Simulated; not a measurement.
Li₂Si₂O₅ (Ccc2) from a database structure at its r2SCAN geometry, run at 2 levels of theory. Spin-unpolarised throughout; all numbers are computed.

The r2SCAN input:
```yaml
crystal:
  lattice:
    - [2.9024720715, -7.3161160206, 0.0]
    - [2.9024720715, 7.3161160206, 0.0]
    - [0.0, 0.0, 4.7786258536]
  atoms:
    - { symbol: Li, position: [0.094507704, 0.2090905347, 0.5960024684] }
    - { symbol: Li, position: [0.2090905347, 0.094507704, 0.0960024684] }
    - { symbol: Li, position: [0.7909094653, 0.905492296, 0.0960024684] }
    - { symbol: Li, position: [0.905492296, 0.7909094653, 0.5960024684] }
    - { symbol: Si, position: [0.1963711972, 0.4921664444, 0.0939743665] }
    - { symbol: Si, position: [0.8036288028, 0.5078335556, 0.0939743665] }
    - { symbol: Si, position: [0.5078335556, 0.8036288028, 0.5939743665] }
    - { symbol: Si, position: [0.4921664444, 0.1963711972, 0.5939743665] }
    - { symbol: O, position: [0.7596593573, 0.9022291699, 0.4988176531] }
    - { symbol: O, position: [0.9022291699, 0.7596593573, 0.9988176531] }
    - { symbol: O, position: [0.5, 0.0, 0.5357912103] }
    - { symbol: O, position: [0.2403406427, 0.0977708301, 0.4988176531] }
    - { symbol: O, position: [0.0, 0.5, 0.0357912103] }
    - { symbol: O, position: [0.543230656, 0.2683612741, 0.9296425668] }
    - { symbol: O, position: [0.2683612741, 0.543230656, 0.4296425668] }
    - { symbol: O, position: [0.7316387259, 0.456769344, 0.4296425668] }
    - { symbol: O, position: [0.456769344, 0.7316387259, 0.9296425668] }
    - { symbol: O, position: [0.0977708301, 0.2403406427, 0.9988176531] }
kpoints:
  mp_grid: { grid: [6, 6, 6] }
  band_path:
    path:
      - [0.0, 0.0, 0.0]
      - [-0.5, 0.5, 0.0]
      - [-0.7106526997, 0.2893473003, 0.0]
      - [-0.2893473003, -0.2893473003, 0.0]
      - [0.0, 0.0, -0.5]
      - [-0.2893473003, -0.2893473003, -0.5]
      - [-0.7106526997, 0.2893473003, -0.5]
      - [-0.5, 0.5, -0.5]
      - [-0.5, 0.0, 0.0]
      - [0.3125, 0.3125, 0.0]
    npoints: 1
hamiltonian:
  xc: r2scan
scf:
  occupations: { method: fixed }
  n_extra_bands: 8
output:
  forces: true
  stress: true
  eigenvalues: true
```

Main results, then, where recorded, the levels near the gap in eV from the Fermi energy (columns number the bands from 0), one row a point of the path (Γ, Y, C₀, Σ₀, Z, A₀, E₀, T, S, Y–C₀ (0.89)):
```
Crystal: 18 atoms, lattice volume = 202.947 Å³
Symmetry: 4 space group operations
Space group: Ccc2 (ITA 37)
```
```
Basis set: ecut = 500 eV, 5169 PW (Γ)
k-points: 52 of 216 (time reversal used)
SCF converged after 8 iterations
Free energy (F): -9087.632791 eV
Fermi energy:    2.312563 eV
--- Forces (eV/Å), atoms counted from 1 ---
  atom   1  Li    -0.00063    -0.00026    -0.00040
  atom   2  Li    -0.00063      0.00026    -0.00040
  atom   3  Li      0.00063    -0.00026    -0.00040
  atom   4  Li      0.00063      0.00026    -0.00040
  atom   5  Si      0.00450      0.00196    -0.00176
  atom   6  Si    -0.00450    -0.00196    -0.00176
  atom   7  Si    -0.00450      0.00196    -0.00176
  atom   8  Si      0.00450    -0.00196    -0.00176
  atom   9  O     -0.00028      0.00078      0.00288
  atom  10  O     -0.00028    -0.00078      0.00288
  atom  11  O       0.00000      0.00000    -0.00463
  atom  12  O       0.00028    -0.00078      0.00288
  atom  13  O       0.00000      0.00000    -0.00463
  atom  14  O     -0.00050      0.00258      0.00154
  atom  15  O     -0.00050    -0.00258      0.00154
  atom  16  O       0.00050      0.00258      0.00154
  atom  17  O       0.00050    -0.00258      0.00154
  atom  18  O       0.00028      0.00078      0.00288
--- Stress (GPa, compression-positive) ---
       -0.002221       0.000000       0.000000
        0.000000       0.017780       0.000000
        0.000000       0.000000       0.017072
  P = ⅓ Tr σ = 0.0109 GPa (0.109 kbar)
```
```tsv
band_39	band_40	band_41	band_42	band_43	band_44	band_45	band_46
-0.768	-0.413	-0.370	-0.343	-0.104	5.951	8.863	9.483
-0.483	-0.469	-0.469	-0.241	-0.039	6.762	7.396	9.432
-0.710	-0.521	-0.320	-0.154	-0.001	7.639	7.743	8.705
-0.710	-0.521	-0.320	-0.154	-0.001	7.639	7.743	8.705
-0.843	-0.340	-0.340	-0.026	-0.026	8.188	8.188	9.217
-0.684	-0.349	-0.349	-0.179	-0.179	8.551	8.551	9.226
-0.684	-0.349	-0.349	-0.179	-0.179	8.551	8.551	9.226
-0.788	-0.162	-0.162	-0.125	-0.125	8.453	8.453	8.838
-0.613	-0.515	-0.313	-0.122	-0.045	7.423	8.029	8.928
-0.703	-0.525	-0.322	-0.159	0.001	7.554	7.692	8.761
```

r2SCAN gives an indirect gap of 5.95 eV, from Y–C₀ (0.89 of the way from Y) to Γ; the least direct gap is 6.06 eV at Γ.

Task: In the first input these blocks are replaced (the band path and keys that only write files left aside):
```yaml
kpoints:
  mp_grid: { grid: [4, 4, 4] }
hamiltonian:
  xc: hse06
```
What comes out?

Result:
```
Basis set: ecut = 420 eV, 3975 PW (Γ)
k-points: 21 of 64 (time reversal used)
Exchange kernel: α = 0.2500, screened, ω = 0.2079 Å⁻¹, Wigner–Seitz truncation, v(0) = 1045.9900 eV·Å³, q-mesh 4×4×4
hybrid outer 1: dexx = +3.082e-2 eV, tail = 5.48e-5 eV
hybrid outer 2: dexx = +6.179e-7 eV, tail = 1.20e-8 eV, Δε = 1.18e-3 eV, ΔF = 3.76e-3 eV/Å
hybrid SCF converged: 2 outer / 11 inner (+2 warm-up)
Free energy (F): -9060.209318 eV
Fermi energy:    1.449989 eV
--- Forces (eV/Å), atoms counted from 1 ---
  atom   1  Li    -0.01838    -0.01483      0.01968
  atom   2  Li    -0.01838      0.01483      0.01968
  atom   3  Li      0.01838    -0.01483      0.01968
  atom   4  Li      0.01838      0.01483      0.01968
  atom   5  Si    -0.01691      0.00298    -0.02323
  atom   6  Si      0.01691    -0.00298    -0.02323
  atom   7  Si      0.01691      0.00298    -0.02323
  atom   8  Si    -0.01691    -0.00298    -0.02323
  atom   9  O     -0.06701      0.07964      0.03065
  atom  10  O     -0.06701    -0.07964      0.03065
  atom  11  O       0.00000      0.00000      0.03509
  atom  12  O       0.06701    -0.07964      0.03065
  atom  13  O       0.00000      0.00000      0.03509
  atom  14  O       0.05243      0.00211    -0.04463
  atom  15  O       0.05243    -0.00211    -0.04463
  atom  16  O     -0.05243      0.00211    -0.04463
  atom  17  O     -0.05243    -0.00211    -0.04463
  atom  18  O       0.06701      0.07964      0.03065
--- Stress (GPa, compression-positive) ---
       -0.029965       0.000000       0.000000
        0.000000      -0.128306       0.000000
        0.000000       0.000000       0.112134
  P = ⅓ Tr σ = -0.0154 GPa (-0.154 kbar)
```
```tsv
band_39	band_40	band_41	band_42	band_43	band_44	band_45	band_46
-0.793	-0.426	-0.371	-0.351	-0.103	7.138	10.056	10.764
-0.499	-0.479	-0.476	-0.244	-0.031	7.951	8.599	10.537
-0.733	-0.535	-0.324	-0.154	0.006	8.850	8.938	9.915
-0.733	-0.535	-0.324	-0.154	0.006	8.850	8.938	9.915
-0.866	-0.348	-0.348	-0.019	-0.019	9.397	9.397	10.377
-0.700	-0.354	-0.354	-0.179	-0.179	9.752	9.752	10.419
-0.700	-0.354	-0.354	-0.179	-0.179	9.752	9.752	10.419
-0.806	-0.164	-0.164	-0.123	-0.123	9.648	9.648	10.050
-0.628	-0.527	-0.317	-0.118	-0.041	8.630	9.225	10.164
-0.721	-0.539	-0.325	-0.159	0.008	8.749	8.903	9.970
```
With HSE06 the valence top lies at Y–C₀ (0.89 of the way from Y) and the conduction bottom at Γ, 7.13 eV higher; the smallest vertical gap, at Γ, is 7.24 eV. The mean stress, 0.0 GPa, is small, and the program warns that its thresholds are loose for a hybrid's stress.

Small level splittings and stresses of the hybrids carry the error of their coarser meshes.

Totals of different functionals can't be compared.

The meshes of the hybrids are coarse, so their gaps aren't converged to the digits shown.

Run times: 5 timed runs behind this (inputs of 18 atoms) took 12 s to 2 min of wall time each (median 20 s), on one NVIDIA H100 GPU, with 2 threads of AMD EPYC 7R13 (Zen 3). Among them: r2SCAN single point, 12 s; r2SCAN relaxation, 20 s; HSE06 single point, 2 min. Each time covers all that its run computed. The hosts were shared with other jobs. The program was a development build.
